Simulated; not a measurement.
# EuZn₂Sb₂

Computed with an electronic-structure code (plane waves, PAW, 420 eV cutoff): PBE, scalar-relativistic, collinear spin, 8×8×4 k-mesh, Gaussian smearing of 0.05 eV; PAW files: the program's generated set soft_2.

```
CELL_PARAMETERS angstrom
4.55742 0.00000 0.00000
-2.27871 3.94684 0.00000
0.00000 0.00000 7.44756
ATOMIC_POSITIONS crystal
Eu 0.00000 0.00000 0.00000
Sb 0.66667 0.33333 0.73645
Sb 0.33333 0.66667 0.26355
Zn 0.66667 0.33333 0.35981
Zn 0.33333 0.66667 0.64019
```

The chain of runs began from a structure of the Materials Project database, expanded in volume; all values here are this work's own. Such entries can be computed or ordered models and not known phases.

Magnetic state: ferromagnetic, site spin moments Eu 6.83 μB.

The cell is relaxed to zero pressure at this level.

The cell has space group P-3m1 (read at 0.01 Å). In it the stress is 0.02, 0.02, 0.00, 0.00, 0.00, 0.00 GPa and the largest force component 0.004 eV/Å. Each change below starts from this cell, without further relaxation. Stress is in GPa, positive in compression, in the order xx, yy, zz, yz, xz, xy; energies are counted from the cell above and are free energies with the smearing's entropy, which match forces and stress in a metal.

One atom was moved along a Cartesian axis, and these forces appeared. Which atom, and about how far?
| atom | Fx (eV/Å) | Fy | Fz |
| --- | --- | --- | --- |
| Eu1 | 0.000 | 0.000 | 0.130 |
| Sb2 | 0.000 | 0.000 | -0.007 |
| Sb3 | 0.000 | 0.000 | 0.144 |
| Zn4 | 0.000 | 0.000 | -0.015 |
| Zn5 | 0.000 | 0.000 | -0.252 |

Atom 5 (Zn) is moved by 0.12 Å along z; the energy changes by 16.8 meV per cell.

One atom was moved along a Cartesian axis, and these forces appeared. Which atom, and about how far?
| atom | Fx (eV/Å) | Fy | Fz |
| --- | --- | --- | --- |
| Eu1 | 0.000 | 0.000 | -0.337 |
| Sb2 | 0.000 | 0.000 | 0.074 |
| Sb3 | 0.000 | 0.000 | 0.091 |
| Zn4 | 0.000 | 0.000 | 0.090 |
| Zn5 | 0.000 | 0.000 | 0.081 |

Atom 1 (Eu) is moved by 0.08 Å along z; the energy changes by 13.5 meV per cell.

What stress follows from an engineering strain of 1 % in zz, atoms carried along?

-0.23, -0.23, -0.73, 0.00, 0.00, 0.00 GPa; the energy changes by 3.1 meV per cell.
```tsv
atom	Fx (eV/Å)	Fy	Fz
Eu1	0.000	0.000	0.000
Sb2	0.000	0.000	-0.051
Sb3	0.000	0.000	0.051
Zn4	0.000	0.000	0.034
Zn5	0.000	0.000	-0.034
```
The change of the stress over the strain gives a clamped-atom stiffness of about 73 GPa for this component, a secant value that lies under the elastic constant in tension and over it in compression, by several per cent for each per cent of strain.
In a harmonic crystal the energy would rise by V(½Cε² − σ₀ε), with σ₀ the stress of the unstrained cell, = 3.0 meV, which matches.

A single strain component, atoms carried along, gave the stress -0.26, 0.32, 0.02, 0.56, 0.00, 0.00. Which component, and about how large?

An engineering strain of -2 % in yz; the energy changes by 4.6 meV per cell.

All atoms and the cell are disturbed at random:
```
CELL_PARAMETERS angstrom
4.56678 0.03673 0.02392
-2.25159 3.88065 -0.07651
0.03909 -0.12180 7.37356
ATOMIC_POSITIONS crystal
Eu 0.99923 0.92838 0.00330
Sb 0.62901 0.39656 0.74917
Sb 0.38315 0.68199 0.26185
Zn 0.61257 0.33355 0.35595
Zn 0.37603 0.65951 0.62973
```
Give the energy change, the stress and the forces.

1909.6 meV per cell; stress 9.85, 7.64, 6.47, -0.07, 5.54, -5.41 GPa. Spin moments: Eu 6.70 μB.
```
atom  Fx (eV/Å)      Fy      Fz
 Eu1      0.244   1.825   0.896
 Sb2      3.857  -3.766   0.183
 Sb3     -2.076   0.416  -0.468
 Zn4      1.865  -0.741   0.807
 Zn5     -3.890   2.267  -1.418
```

Without a U the 4f levels of Eu lie too near the Fermi level, so their share of the states there, and what hangs on it, is overstated. No spin–orbit coupling, a notable omission for heavy elements. The run wasn't fully tested for a lower electronic state. Site moments are of spin, integrated over atomic spheres.

Run times: 6 timed runs behind this (inputs of 5 atoms) took 16 to 97 s of wall time each (median 26 s), on 4 threads of Arm Neoverse V2. Launch command: `dft run input.yaml --threads 4 --pin off --max-ram 7168MiB --backend cpu --events-out ev --progress --plain --runs-dir out`. The hosts were shared with other jobs. The program was a development build.
